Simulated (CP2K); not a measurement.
Here is a CP2K 2026.2 calculation.

Contents of wc_scf.inp:

```
&GLOBAL
  PROJECT wc_scf
  RUN_TYPE ENERGY_FORCE
  PRINT_LEVEL LOW
&END GLOBAL
&FORCE_EVAL
  METHOD QS
  STRESS_TENSOR ANALYTICAL
  &DFT
    BASIS_SET_FILE_NAME BASIS_MOLOPT_UZH
    POTENTIAL_FILE_NAME POTENTIAL_UZH
    &MGRID
      CUTOFF 450
      REL_CUTOFF 60
      NGRIDS 4
    &END MGRID
    &QS
      METHOD GPW
      EPS_DEFAULT 1.0E-10
    &END QS
    &KPOINTS
      SCHEME MONKHORST-PACK 10 10 9
      GAMMA_CENTERED T
      SYMMETRY T
      SYMMETRY_BACKEND SPGLIB
    &END KPOINTS
    &SCF
      SCF_GUESS ATOMIC
      EPS_SCF 1.0E-6
      MAX_SCF 100
      ADDED_MOS 13
      CHOLESKY OFF
      EPS_EIGVAL 1.0E-7
      &DIAGONALIZATION ON
        ALGORITHM STANDARD
      &END DIAGONALIZATION
      &MIXING ON
        METHOD BROYDEN_MIXING
        ALPHA 0.4
        BETA 1.5
        NBUFFER 8
      &END MIXING
      &SMEAR ON
        METHOD FERMI_DIRAC
        ELECTRONIC_TEMPERATURE [K] 580.226
      &END SMEAR
    &END SCF
    &XC
      &XC_FUNCTIONAL
        &GGA_X_PBE_SOL
        &END GGA_X_PBE_SOL
        &GGA_C_PBE_SOL
        &END GGA_C_PBE_SOL
      &END XC_FUNCTIONAL
    &END XC
    &PRINT
      &KPOINTS ON
      &END KPOINTS
      &MULLIKEN ON
      &END MULLIKEN
      &MO ON
        ENERGIES T
        OCCUPATION_NUMBERS T
        &EACH
          QS_SCF 0
        &END EACH
        ADD_LAST NUMERIC
      &END MO
      &LOWDIN ON
      &END LOWDIN
      &HIRSHFELD ON
        SHAPE_FUNCTION DENSITY
      &END HIRSHFELD
      &E_DENSITY_CUBE ON
        STRIDE 1
      &END E_DENSITY_CUBE
      &V_HARTREE_CUBE ON
        STRIDE 1
      &END V_HARTREE_CUBE
      &ELF_CUBE ON
        STRIDE 1
      &END ELF_CUBE
    &END PRINT
  &END DFT
  &SUBSYS
    &CELL
      ABC 2.9065000000 2.9065000000 2.8366000000
      ALPHA_BETA_GAMMA 90.0000000000 90.0000000000 120.0000000000
      PERIODIC XYZ
    &END CELL
    &COORD
      SCALED
      W   0.0059450000 0.0066780000 0.0194740000
      C   0.6820890000 0.3248480000 0.5199400000
    &END COORD
    &KIND W
      BASIS_SET TZVP-MOLOPT-PBE-GTH-q14
      POTENTIAL GTH-PBE-q14
    &END KIND
    &KIND C
      BASIS_SET TZVP-MOLOPT-PBE-GTH-q4
      POTENTIAL GTH-PBE-q4
    &END KIND
    &PRINT
      &ATOMIC_COORDINATES ON
      &END ATOMIC_COORDINATES
      &CELL ON
      &END CELL
    &END PRINT
  &END SUBSYS
  &PRINT
    &FORCES ON
    &END FORCES
    &STRESS_TENSOR ON
    &END STRESS_TENSOR
  &END PRINT
&END FORCE_EVAL
```

Potentials or basis: POTENTIAL_UZH W GTH-PBE-q14, C GTH-PBE-q4; TZVP-MOLOPT-PBE-GTH basis.

Launch:

```sh
$ OMP_NUM_THREADS=1 cp2k.psmp -i wc_scf.inp -o wc_scf.out
```

**Question.** Predict the Hirshfeld charges.

**Answer.** W +0.23; C -0.23 e.

**Question.** What does it give for the band gap on the k mesh?

**Answer.** None (metal or under the smearing width).

Stress tensor (GPa, compression positive):
```
-1.78 -2.05  0.03
-2.05 -4.89 -0.02
 0.03 -0.02 -3.36
```

Caveat: the potentials were made for another functional, which shifts forces and pressure; the basis of atomic orbitals isn't converged, which shifts pressures, moduli and gaps. The run has no spin-orbit coupling, so splittings on W are missing.

Time and hardware: the PBEsol single point behind this (2 atoms in its input) took 2.4 min of wall time on one thread of Arm Neoverse V2. The host was shared with other jobs.
